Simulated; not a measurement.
## RbAu: competing structures

Method: DFT PBE, scalar-relativistic, plane waves, PAW. All cells share a 420 eV cutoff and Γ-centred k meshes spaced at most 0.3 Å⁻¹ (0.19 for metals, 2π included).

Temperature and zero-point effects are left out. Only the structures computed here compete, so a lower one can exist. The k mesh leaves about 4 meV/atom of noise in metals. Spin–orbit coupling is left out. No run is spin-polarised.

```csv
#,started from,space group,atoms,V (Å³/atom),ΔE (meV/atom),gap on mesh (eV)
1,database cell,Pm-3m (No. 221),2,36.9,0,0.41
2,rock salt type,Fm-3m (No. 225),2,45.3,15,2.32
3,NaTl (B32) type,Fd-3m (No. 227),4,32.1,120,0.00
```

The lowest structure: Space group Pm-3m (No. 221), cubic, a = 4.195 Å. Around Rb lie 8 Au at 3.63 Å and 6 Rb at 4.20 Å; Au has 8 Rb at 3.63 Å and 6 Au at 4.20 Å. Its energy against the elements is -0.270 eV/atom. The zero of energy is the lowest elemental structures computed at the same level; no fitted shifts are applied.

```xyz
2
Lattice="4.1952 0.0000 0.0000 0.0000 4.1952 0.0000 0.0000 0.0000 4.1952" Properties=species:S:1:pos:R:3 pbc="T T T"
Rb    2.0976    2.0976    2.0976
Au    0.0000    0.0000    0.0000
```

The second: Space group Fm-3m (No. 225), cubic, a = 7.128 Å. Rb is coordinated by 6 Au at 3.56 Å; around Au lie 6 Rb at 3.56 Å.

Q: At what pressure would number 3, the only denser structure, take over if both were incompressible?

A: ΔE/ΔV is 120 meV/atom over 36.92 − 32.07 Å³/atom, about 4 GPa. This crude estimate ignores compression.

Run times: 9 of the runs behind this took 4.5 to 57 s of wall time each (median 13 s), on 1 to 4 threads of various Arm Neoverse and Intel Xeon processors (where recorded). Some hosts were shared with other jobs. The program was a development build.
